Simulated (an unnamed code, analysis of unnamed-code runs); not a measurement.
**Reproducing a measured zero-phonon line: H2 (N-V-N)- centre in diamond**

Aim: the zero-phonon line of the H2 (N-V-N)- centre in diamond, to be set beside the measurement. Set-up: PBEsol, 216-site cell, PBEsol lattice, 420 eV, k: the zone centre alone. The model is a cell of 216 host atoms with 1 site emptied, N put on another atom's site and N put on another atom's site. The excitation energy is a difference of total energies with one electron moved up within one spin channel. A larger cell tests how far the defect's images disturb the number.

Measured beforehand: Zero-phonon line: 1.25 eV, by optical spectroscopy, quoted from literature (“NV- - N+ pair centre in 1b diamond”, 2018, arxiv:1807.08889). The runs below try to reproduce this.

Program: the unnamed code. Level of theory: plane-wave PAW DFT, PBEsol; relaxation of all atoms of a defect supercell. Results are calculated unless marked as measured.

## (1) The starting structure

The cell holds 215 atoms: 213 C and 2 N. Its edges and angles: a = 10.661 Å, b = 10.661 Å, c = 10.661 Å, α = 90.0°, β = 90.0°, γ = 90.0°. It derives from C (space group Fd-3m). Nearest the centre at fractional (0.500, 0.500, 0.500): N108 at 1.54 Å, N109 at 1.54 Å, C110 at 1.54 Å, C111 at 1.54 Å, C105 at 2.51 Å, C106 at 2.51 Å, C128 at 2.51 Å, C113 at 2.51 Å. The cell carries charge −1.

The host's primitive cell comes from a first run (plane-wave PAW DFT, PBEsol; relaxation of the host's cell and atoms): vectors of 2.513, 2.513 and 2.513 Å. That is 5.61 Å³ an atom, 1.1 % under the diffraction cell's volume. The supercell is built on it.

## (2) Relaxation, charge −1

Every later number rests on the structure around the defect, so the atoms are relaxed at the host's lattice first.

The input, relax/input.yaml:

```yaml
relax:
  f_tol: 0.02
  max_steps: 80
  random_displacement: { amplitude: 0.02, seed: 924 }
crystal:
  lattice:
    - [10.66142552, 0.0, 0.0]
    - [0.0, 10.66142552, 0.0]
    - [0.0, 0.0, 10.66142552]
  atoms:
    - { symbol: C, position: [0.0, 0.0, 0.166666667] }
    - { symbol: C, position: [0.0, 0.166666667, 0.0] }
    - { symbol: C, position: [0.166666667, 0.0, 0.0] }
    - { symbol: C, position: [0.166666667, 0.166666667, 0.166666667] }
    - { symbol: C, position: [0.083333333, 0.083333333, 0.25] }
    - { symbol: C, position: [0.083333333, 0.25, 0.083333333] }
    - { symbol: C, position: [0.25, 0.083333333, 0.083333333] }
    - { symbol: C, position: [0.25, 0.25, 0.25] }
    - { symbol: C, position: [0.0, 0.0, 0.5] }
    - { symbol: C, position: [0.0, 0.166666667, 0.333333333] }
    - { symbol: C, position: [0.166666667, 0.0, 0.333333333] }
    - { symbol: C, position: [0.166666667, 0.166666667, 0.5] }
    - { symbol: C, position: [0.083333333, 0.083333333, 0.583333333] }
    - { symbol: C, position: [0.083333333, 0.25, 0.416666667] }
    - { symbol: C, position: [0.25, 0.083333333, 0.416666667] }
    - { symbol: C, position: [0.25, 0.25, 0.583333333] }
    - { symbol: C, position: [0.0, 0.0, 0.833333333] }
    - { symbol: C, position: [0.0, 0.166666667, 0.666666667] }
    - { symbol: C, position: [0.166666667, 0.0, 0.666666667] }
    - { symbol: C, position: [0.166666667, 0.166666667, 0.833333333] }
    - { symbol: C, position: [0.083333333, 0.083333333, 0.916666667] }
    - { symbol: C, position: [0.083333333, 0.25, 0.75] }
    - { symbol: C, position: [0.25, 0.083333333, 0.75] }
    - { symbol: C, position: [0.25, 0.25, 0.916666667] }
    - { symbol: C, position: [0.0, 0.333333333, 0.166666667] }
    - { symbol: C, position: [0.0, 0.5, 0.0] }
    - { symbol: C, position: [0.166666667, 0.333333333, 0.0] }
    - { symbol: C, position: [0.166666667, 0.5, 0.166666667] }
    - { symbol: C, position: [0.083333333, 0.416666667, 0.25] }
    - { symbol: C, position: [0.083333333, 0.583333333, 0.083333333] }
[... 77 lines left out ...]
    - { symbol: "N", position: [0.416666667, 0.416666667, 0.583333333] }
    - { symbol: "N", position: [0.416666667, 0.583333333, 0.416666667] }
[... 98 lines left out ...]
    - { symbol: C, position: [0.666666667, 0.666666667, 0.833333333] }
    - { symbol: C, position: [0.666666667, 0.833333333, 0.666666667] }
    - { symbol: C, position: [0.833333333, 0.666666667, 0.666666667] }
    - { symbol: C, position: [0.833333333, 0.833333333, 0.833333333] }
    - { symbol: C, position: [0.75, 0.75, 0.916666667] }
    - { symbol: C, position: [0.75, 0.916666667, 0.75] }
    - { symbol: C, position: [0.916666667, 0.75, 0.75] }
    - { symbol: C, position: [0.916666667, 0.916666667, 0.916666667] }
total_charge: -1
basis:
  ecutwfc: 420
  xc_grid: 2
hamiltonian:
  xc: pbesol
kpoints:
  mp_grid: { grid: [1, 1, 1] }
magnetization:
  spin_polarized: true
  initial_magnetization: 1
  spin_locking: { lock_magnetization: hard }
scf:
  occupations: { method: fermi_dirac, width: 0.01 }
  max_iter: 120
output:
  forces: true
checkpoint:
  write: "../relax.run"
  compress: false
  write_wavefunctions: true
  write_every: 100000
```

Run with:

```sh
dft run input.yaml --threads 32 --pin off --max-ram 84787MiB --backend cuda --events-out ev --progress --plain --runs-dir out --max-vram 78GiB
```

Numbers of over 12 decimals in the logs are rounded to 6 here.

The program printed:

```text
[... repeated set-up lines and file paths are left out, and long positions are rounded to six places ...]
Engine: dft, aarch64-unknown-linux-gnu
Pseudopotentials: kind: paw
Pseudopotential: C, paw, valence charge 4, recommended cutoff 420 eV (normal), C.paw
Pseudopotential: N, paw, valence charge 5, recommended cutoff 420 eV (normal), N.paw
Functional definition: PBEsol
  exchange = pbesol_x
  correlation = pbesol_c
[...]
Crystal: 215 atoms, lattice volume = 1211.842 Å³
Basis set: ecut = 420 eV, 23703 PW (Γ), exchange–correlation on 144×144×144 points (8 copies of the dense FFT grid, shifted against one another)
Bands: 647, of which v1, the nominal top of the filled ones, is band 432 counted from 1 (431 counted from 0)
Symmetry: 1 space group operations
k-points: 1
Non-local potential: C, projectors of the file, l = 0: 2, l = 1: 2, l = 2: 1
Non-local potential: N, projectors of the file, l = 0: 2, l = 1: 2, l = 2: 1
PAW form: soft (Blöchl's): semilocal exchange-correlation on the pseudo side does not see the compensation charge
PAW frozen core: C, regenerated for the run's functional, and the local potential with it (the file was generated under x = pbe(κ = 0.804, μ = 0.219515), c = pbe(β = 0.066725))
PAW frozen core: N, regenerated for the run's functional, and the local potential with it (the file was generated under x = pbe(κ = 0.804, μ = 0.219515), c = pbe(β = 0.066725))
PAW one-centre angular grid: C, 110 points (default); XC on 64 Gauss nodes
PAW one-centre angular grid: N, 110 points (default); XC on 64 Gauss nodes
Initial density: superposition of atomic densities (chi_scale 0.1, normalization cell, long waves kept (reshape's long-wave potential 0.35 eV rms))
Starting moments: Σ|m| = 1 μB on 215 of 215 sites
Initial wavefunctions: pseudopotential atomic-orbital guess
[...]
Functional: x = pbesol(κ = 0.804, μ = 0.123457), c = pbesol(β = 0.046)
SCF iter   1: F=—  HF=-53330.115497 eV  |Δ(HF+E_count)|=         —  Δρ=7.06e-2 (↑7.06e-2 ↓7.03e-2)  dr2=1.72e2  dr2_m=2.50e-1  M=1.000 μB ∫|m|=1.006 μB  Hψ=5260
preconditioner: auto → Resta (q_TF=auto, 2.578 Å⁻¹)  ε∞=4.3  [insulator: Δε(μ)=0.400 eV  Ē_g=17.172 eV  σ=0.010 eV  W_gap=1.00  n_scr=364 (ndim 8)  ℏωp=31.3 eV  f_vac=0.000  D(μ)=0.00/eV (n_scr^D=0)  ε∞_Penn≈4.3]
spin=Collinear: Resta preconditioning applied to the charge; magnetization (m = ρ↑ − ρ↓) channel mixes plain (no charge-response kernel on spin).
SCF iter   2: F=—  HF=-53303.757364 eV  |Δ(HF+E_count)|=    2.64e1  Δρ=5.11e-2 (↑5.11e-2 ↓5.10e-2)  dr2=9.15e1  dr2_m=1.35e-1  M=1.000 μB ∫|m|=1.018 μB  Hψ=2366
[...]
SCF iter   8: F=-53272.077857 eV  HF=-53272.077856 eV  |Δ(HF+E_count)|=   6.64e-5  Δρ=1.03e-5 (↑9.65e-6 ↓1.03e-5)  dr2=2.48e-6  dr2_m=3.22e-8  M=1.000 μB ∫|m|=1.139 μB  Hψ=3029
SCF 1 converged in 8 iterations: F = -53272.077857 eV  dr2 = 2.48e-6
  greatest PAW one-centre occupation: 0.793 electrons in one spin orbital (limit 2), on the N atom at site 107 (counted from 0), in its partial waves of l = 0
relax step   1: F+E_penalty+E_count = -53272.07785704 eV  Δ(F+E_penalty+E_count) = +0.000e0 eV  max|allowed force component| = 2.966e0 eV/Å  Δτ_max = 0.0000 Å  (8 SCF iters, dr2 threshold 1.00e-5 eV, accepted)
[... the SCF cycles and remarks between the steps are left out from here to the last step ...]
relax step   2: F+E_penalty+E_count = -53274.42808560 eV  Δ(F+E_penalty+E_count) = -2.350e0 eV  max|allowed force component| = 1.067e0 eV/Å  Δτ_max = 0.1148 Å  (5 SCF iters, dr2 threshold 1.00e-4 eV, accepted)
relax step   3: F+E_penalty+E_count = -53275.02060441 eV  Δ(F+E_penalty+E_count) = -5.925e-1 eV  max|allowed force component| = 6.487e-1 eV/Å  Δτ_max = 0.0555 Å  (5 SCF iters, dr2 threshold 7.11e-5 eV, accepted)
relax step   4: F+E_penalty+E_count = -53275.04813689 eV  Δ(F+E_penalty+E_count) = -2.753e-2 eV  max|allowed force component| = 3.683e-1 eV/Å  Δτ_max = 0.0358 Å  (4 SCF iters, dr2 threshold 5.44e-5 eV, accepted)
relax step   5: F+E_penalty+E_count = -53275.06135292 eV  Δ(F+E_penalty+E_count) = -1.322e-2 eV  max|allowed force component| = 2.338e-2 eV/Å  Δτ_max = 0.0235 Å  (4 SCF iters, dr2 threshold 4.37e-5 eV, accepted)
relax step   6: F+E_penalty+E_count = -53275.06135370 eV  Δ(F+E_penalty+E_count) = -7.750e-7 eV  max|allowed force component| = 2.336e-2 eV/Å  Δτ_max = 0.0000 Å  (3 SCF iters, accepted)
[...]
SCF iter   1: F=—  HF=-53275.060743 eV  |Δ(HF+E_count)|=         —  Δρ=8.15e-5 (↑8.15e-5 ↓8.02e-5)  dr2=1.65e-4  dr2_m=8.61e-7  M=1.000 μB ∫|m|=1.146 μB  Hψ=2983
[...]
SCF iter   2: F=—  HF=-53275.060729 eV  |Δ(HF+E_count)|=   1.42e-5  Δρ=5.68e-5 (↑5.68e-5 ↓5.58e-5)  dr2=7.52e-5  dr2_m=4.68e-7  M=1.000 μB ∫|m|=1.146 μB  Hψ=1539
SCF iter   3: F=—  HF=-53275.061546 eV  |Δ(HF+E_count)|=   8.18e-4  Δρ=6.24e-6 (↑6.20e-6 ↓6.24e-6)  dr2=1.04e-6  dr2_m=9.60e-9  M=1.000 μB ∫|m|=1.147 μB  Hψ=1735
iter 4 did not close the SCF: its close was put off for a magnetic moment that had not settled (scf_convergence_deferred on its scf_iter line)
SCF iter   4: F=-53275.061546 eV  HF=-53275.061546 eV  |Δ(HF+E_count)|=   2.21e-7  Δρ=1.75e-6 (↑1.68e-6 ↓1.75e-6)  dr2=7.52e-8  dr2_m=1.04e-9  M=1.000 μB ∫|m|=1.147 μB  Hψ=3367
SCF iter   5: F=-53275.061546 eV  HF=-53275.061546 eV  |Δ(HF+E_count)|=   5.73e-9  Δρ=4.31e-7 (↑4.22e-7 ↓4.31e-7)  dr2=6.22e-9  dr2_m=6.42e-11  M=1.000 μB ∫|m|=1.147 μB  Hψ=3039
SCF 7 converged in 5 iterations: F = -53275.061546 eV  dr2 = 6.22e-9
relax step   7: F+E_penalty+E_count = -53275.06154604 eV  Δ(F+E_penalty+E_count) = -1.923e-4 eV  max|allowed force component| = 7.026e-3 eV/Å  Δτ_max = 0.0015 Å  (5 SCF iters, accepted)
[...]
NSCF: frozen V_eff on 1 k-points
the band table was solved once a step of the walk had ended and its energy, with any forces and stress, was formed, with the checks that follow a solve (6384 applications of the Hamiltonian). They found nothing against the state; [...]
SCF converged after 5 iterations
Magnetization: 1.0000 μB (432.0000 up, 431.0000 down)
Absolute magnetization: 1.1468 μB (∫|ρ↑−ρ↓|, with the PAW one-centre terms)
Spin contamination: 0.0045 ħ² per cell (⟨S²⟩ above its minimum at these occupations)
Per-site moments (μB) at R_I (Å): [(7.921032598675958e-6, 0.634576), (7.920946169919158e-6, 0.634576), (1.1678660646060419e-5, 0.634559), [... 6 left out ...]
Free energy (F): -53275.061546 eV
Harris-Foulkes:  -53275.061546 eV  (|F-HF|=1.87e-9)
Internal energy: -53275.061546 eV  (E = F + TS)
E sigma→0 (E₀):  -53275.061546 eV
Fermi energy:    16.179903 (↑ 16.589725, ↓ 15.910269) eV
--- Per-component energies (eV) ---
  E_band       = 3737.293538
  E_kinetic    = 19960.596702
  E_local      = -13397.740523  (includes V_loc(G=0)·N_el)
  E_nonlocal   = 5793.238806
  E_hartree    = 2945.732043
  E_xc         = -10448.792255
  E_vxc        = -13016.240417  (∫ρ·V_xc dr)
  E_paw        = -20559.955529  (= ΣΔE_a)
  E_vpaw       = -1494.027204  (= ΣTr[D̂ρ^β])
  E_aug_tail   = 0.002042  (compensation charges beyond the density's cutoff)
  E_ewald      = -37572.693438
  E_core_change = 4.550605  (= ΣΔE_core)
  E_smearing   = -0.000000  (= −TS)
  E_closure    = 0.000000  (closes the sum)
  E_deformation_potential = -21.680125  (in the stress; not in F)
  Σ components = -53275.061546   (vs F -53275.061546, Δ=0.00e0)
--- Forces (eV/Å), atoms counted from 1 ---
  atom   1  C      0.00019597    -0.00008042     0.00022310
  atom   2  C      0.00030393     0.00008870     0.00000190
  [... 4 atoms left out ...]
  [... 209 more lines of this table ...]
  max |Σ_I F_I| component: 2.81e-5 eV/Å
--- Band table (eV) ---
  k-point 0 ↑: bands = ["-8.3529", "-7.5150", "-7.4545", "-7.3021", "-7.3007", "-7.2466", "-7.1950", "-6.6979", "-6.5780", "-6.2934", [... rest cut ...]
  k-point 0 ↓: bands = ["-8.3503", "-7.5127", "-7.4534", "-7.3008", "-7.2992", "-7.2420", "-7.1894", "-6.6967", "-6.5757", "-6.2929", [... rest cut ...]
--- Relaxed structure (7 steps of the walk, 7 accepted, 0 SCFs on fresh bases) ---
  F+E_penalty+E_count = -53275.06154604 eV   max|allowed force component| = 7.026e-3 eV/Å
  atoms:
    - { symbol: C, position: [-3.2872316293269035e-5, 9.897988752147533e-5, 0.166759] }
    - { symbol: C, position: [-3.378525885943632e-5, 0.166649, 0.000209] }
    [... 4 atoms left out ...]
  [... 209 more lines of this table ...]
```

Elapsed: 8.9 s, on 1 × NVIDIA GB200 with 32 threads of Arm Neoverse V2, shared host; peak memory 1.9 GiB; 40 s of CPU time.

Step by step:

```
step  energy less that of the first step (eV)  largest force component (eV/Å)
   1                                   0.0000                          2.9664
   2                                  -2.3502                          1.0666
   3                                  -2.9427                          0.6487
   4                                  -2.9703                          0.3683
   5                                  -2.9835                          0.0234
   6                                  -2.9835                          0.0234
   7                                  -2.9837                          0.0070
```

The atoms that moved most (Å, from the sites as typed, ahead of the random displacement):

```
atom      dx      dy      dz  length
N109  -0.081   0.080  -0.080   0.140
N108  -0.081  -0.080   0.080   0.140
C110   0.076  -0.033  -0.033   0.089
C111   0.076   0.033   0.033   0.089
C138   0.017  -0.033  -0.033   0.049
C107   0.017   0.033   0.033   0.049
C106   0.006   0.044   0.008   0.045
C105   0.006   0.008   0.044   0.045
```

Neighbours of the ideal centre at the end:

```
atom  distance (Å)
C110         1.621
C111         1.622
N109         1.678
N108         1.679
C107         2.467
C138         2.467
C200         2.501
C177         2.501
C185         2.502
C176         2.502
C106         2.503
C128         2.503
C105         2.503
C113         2.504
C130         2.504
C114         2.506
```

Numbers from this step:

```
free energy                           : -53275.0615 eV
total moment                          : 1 μB
integral of the absolute spin density : 1.147 μB
spin contamination                    : 0.004461
```

The relaxation ends 14 meV an atom lower than the displaced start, with a largest force component of 0.0070 eV/Å.

(Continued in part 2 of 3.)

[Logs are printed without paths, hosts, clocks, repeated set-up lines and the standing remarks that a program may print on its own settings, such as how far it seeks lower states.]

[Hosts, paths, dates, database ids (printed as entryN), source tags and the programs' standing remarks are cut or masked in the printed files.]

[For some hosts the program warned that the k-mesh of the response run may be too coarse for force constants and the static dielectric constant; such warnings are not shown here.]
